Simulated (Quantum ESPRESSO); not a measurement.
**CdAu under changes of volume**

One of the cells (18.297 Å³/atom); the others are scaled copies at fixed shape and fractional positions:

```
CELL_PARAMETERS angstrom
3.32000 0.00000 0.00000
0.00000 3.32000 0.00000
0.00000 0.00000 3.32000
ATOMIC_POSITIONS crystal
Au 0.00000 0.00000 0.00000
Cd 0.50000 0.50000 0.50000
```

- Program: Quantum ESPRESSO 7.5
- Functional: PBE
- Potentials or basis: SSSP 1.3 efficiency PBE
- Cutoff: 816 eV
- Density cutoff: 6531 eV
- k mesh: 8 × 8 × 8
- Occupations: fermi-dirac, width 0.05 eV
- Spin: no spin polarisation

| volume (Å³/atom) | energy over the lowest point (meV/atom) | pressure (GPa) |
| --- | --- | --- |
| 17.199 | 98.31 | 16.0 |
| 17.565 | 65.45 | 12.5 |
| 17.931 | 40.28 | 9.3 |
| 18.297 | 21.90 | 6.5 |
| 18.663 | ? | ? |
| 19.029 | 2.42 | 1.9 |
| 19.395 | 0.00 | 0.0 |

What does the run at 18.663 Å³/atom give?

Energy over the lowest point 9.52 meV/atom; pressure 4.1 GPa.

Worked out: A Birch-Murnaghan fit of order 3 (a polynomial in V^(-2/3)) to the other rows has its minimum at 19.42 Å³/atom, just outside them, with B0 = V·E''(V) = 95 GPa and B' = 5.6. It gives 9.51 meV/atom at 18.663 Å³/atom, against the run's 9.52, and -dE/dV = 4.2 GPa, against 4.1.

Energies are extrapolated to zero smearing.

Cost: 7 timed runs behind this (PBE single point; inputs of 2 atoms) took 18 to 21 s of wall time each (median 19 s), on one thread of Arm Neoverse V2. Launch command: `OMP_NUM_THREADS=1 pw.x -in pw.in > pw.out`. The hosts were shared, so the times are rough.
